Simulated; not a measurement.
# AlClO: do energies and stresses tell the same story?

Method: DFT PBE+D3(BJ), scalar-relativistic, plane waves, PAW.

Cutoff 420 eV; k points 8×6×4 on the computed 6-atom cell (Γ-centred); Gaussian smearing, width 0.02 eV; no spin polarisation.

Relaxed cell: Pmmn, a = 3.152 Å, b = 3.636 Å, c = 7.855 Å, α = 90.00°, β = 90.00°, γ = 90.00°, 6 atoms in the primitive cell. Whether it is the stable form of this composition wasn't checked.

Energies at zero smearing and pressures from the stress tensor, at volumes with shape and atoms relaxed:
```tsv
V (Å³/atom)	E − E(first) (meV/atom)	P (GPa)
13.201	0.00	7.54
13.651	-17.02	4.74
14.101	-27.11	2.62
14.551	-32.08	1.08
15.001	-33.44	0.00
15.451	-32.49	-0.62
15.901	-30.25	-0.94
16.501	-26.46	-1.05
```

**Question.** Check P = −dE/dV between neighbouring volumes, and get the bulk modulus from the pressures alone.

**Answer.** With 1 eV/Å³ = 160.2 GPa:
```csv
middle V (Å³/atom),−ΔE/ΔV (GPa),mean P (GPa)
13.426,6.059,6.142
13.876,3.593,3.679
14.326,1.770,1.849
14.776,0.484,0.541
15.226,-0.339,-0.312
15.676,-0.799,-0.782
16.201,-1.011,-0.993
```

The two differ by 0.09 GPa at most. The mean of two end pressures misses the average over a step by about ΔV² P″/12, up to 0.06 GPa here; with that taken off 0.04 GPa remains, from the finite cutoff, the mesh or the relaxation's tolerance. Around V = 15.001 Å³/atom, the two neighbours give B = −V ΔP/ΔV = 15.001 × 1.71 / 0.900 = 28.4 GPa, against B0 = 26.6 GPa from the Birch–Murnaghan fit of the energies, which describes these points poorly (B0' = 14.8).

Wall-clock times with 6 atoms in the input, where recorded: PBE+D3(BJ) cell relaxation, 11 s on 2 threads of Intel Xeon Platinum 8488C (Sapphire Rapids); PBE+D3(BJ) fixed-volume relaxation (7 runs), 40 to 59 s each on one thread of Arm Neoverse V1; PBE+D3(BJ) single point, 81 s on one thread of Arm Neoverse V1. This isn't a like-for-like benchmark. The hosts were shared, so the times are rough. The program was a development build.
